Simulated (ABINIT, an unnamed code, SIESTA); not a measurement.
**RuSi: the functional in 3 programs**

Space group P2_13 (No. 198). a = 4.709 Å, b = 4.709 Å, c = 4.709 Å, α = 90.00°, β = 90.00°, γ = 90.00°
```
atom  site  symmetry       x       y       z
  Ru    4a       .3.  0.1294  0.1294  0.1294
  Si    4a       .3.  0.8376  0.8376  0.8376
```

The cell comes from a database or a generator and needn't be the stable form of this composition.

Kept alike: task band structure; k mesh 6 × 6 × 6; occupations fermi-dirac, width 0.05 eV; no spin polarisation. The mesh is that of the run's cell of 8 atoms. No spin-orbit coupling.

- A: ABINIT; JTH PAW LDA v2.0 (LDA); JTH PAW PBE v2.0 (PBE, PBEsol), cutoff 408 eV
- B: unnamed code, all-electron LAPW, scalar-relativistic
- C: SIESTA; files PseudoDojo sr-lda-0.4.1-standard, DZP (energy shift 0.003 Ry; two zetas on semicore shells) (LDA); files PseudoDojo sr-pbe-0.4.1-standard, DZP (energy shift 0.003 Ry; two zetas on semicore shells) (PBE); files PseudoDojo sr-pbesol-0.4.1-standard, DZP (energy shift 0.003 Ry; two zetas on semicore shells) (PBEsol), atomic orbitals

| functional | A: band gap on the mesh (eV) | B: band gap on the mesh (eV) | C: band gap on the mesh (eV) |
| --- | --- | --- | --- |
| LDA | 0.239 | 0.255 | 0.249 |
| PBE | 0.259 | 0.274 | 0.264 |
| PBEsol | 0.253 | 0.268 | 0.260 |

Values on potentials made for another functional: A at PBEsol. A gap on the mesh can miss an edge between its points.

Question: How large is the effect of the functional, and do the programs agree on it?

Answer: From LDA to PBE the band gap on the mesh moves by +0.020 in A, +0.019 in B, +0.015 in C (eV). Row by row the programs differ by 0.015 to 0.016, and the shifts point the same way but differ by 25 % of the larger. Shifts from LDA: PBE +0.020, +0.019, +0.015; PBEsol +0.014, +0.013, +0.011; the programs' shifts differ by up to 0.005.

Run times (inputs of 8 atoms), on Arm Neoverse V2 or Intel Xeon at 2.5 GHz (Skylake/Cascade Lake): PBEsol band structure in the unnamed code, 73 s on 4 threads. The times give a sense of scale. The hosts were shared, so the times are rough. The unnamed code was a development build.
